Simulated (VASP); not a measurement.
**Ca3SnO: equation of state with PBE**

Crystal: Ca3SnO.

```xyz
5
Lattice="4.8340 0.0000 0.0000 0.0000 4.8340 0.0000 0.0000 0.0000 4.8340" Properties=species:S:1:pos:R:3 pbc="T T T"
Sn    0.0000    0.0000    0.0000
Ca    2.4170    2.4170    0.0000
Ca    2.4170    0.0000    2.4170
Ca    0.0000    2.4170    2.4170
O     2.4170    2.4170    2.4170
```

```yaml
Program: VASP 6.6.1
Task: equation of state
Functional: PBE
Potentials_or_basis: VASP PAW PBE potentials, release 64 (Sn_d, Ca_sv, O)
Cutoff: 520 eV
k_mesh: 6 × 6 × 6
Occupations: fermi-dirac, width 0.05 eV
Spin: no spin polarisation
Further_INCAR_settings: ALGO = Normal; EDIFF = 1e-07; NBANDS = 33
```

- Equilibrium volume: 22.83 Å³/atom
- Bulk modulus: 55 GPa
- Pressure derivative of the bulk modulus: 4.2

Energy against volume, from the lowest point:
| volume (Å³/atom) | energy (meV/atom) |
| --- | --- |
| 21.236 | 21.16 |
| 21.688 | 10.30 |
| 22.140 | 3.41 |
| 22.592 | 0.10 |
| 23.044 | 0.00 |
| 23.495 | 2.80 |
| 23.947 | 8.24 |

All runs of the series together: 16 min on 1 thread of AMD EPYC 7R43 64-Core Processor (Zen 3), with other jobs on the host.

PBE usually gives volumes a little too large and moduli too small. Zero-point motion and thermal expansion aren't in these numbers.
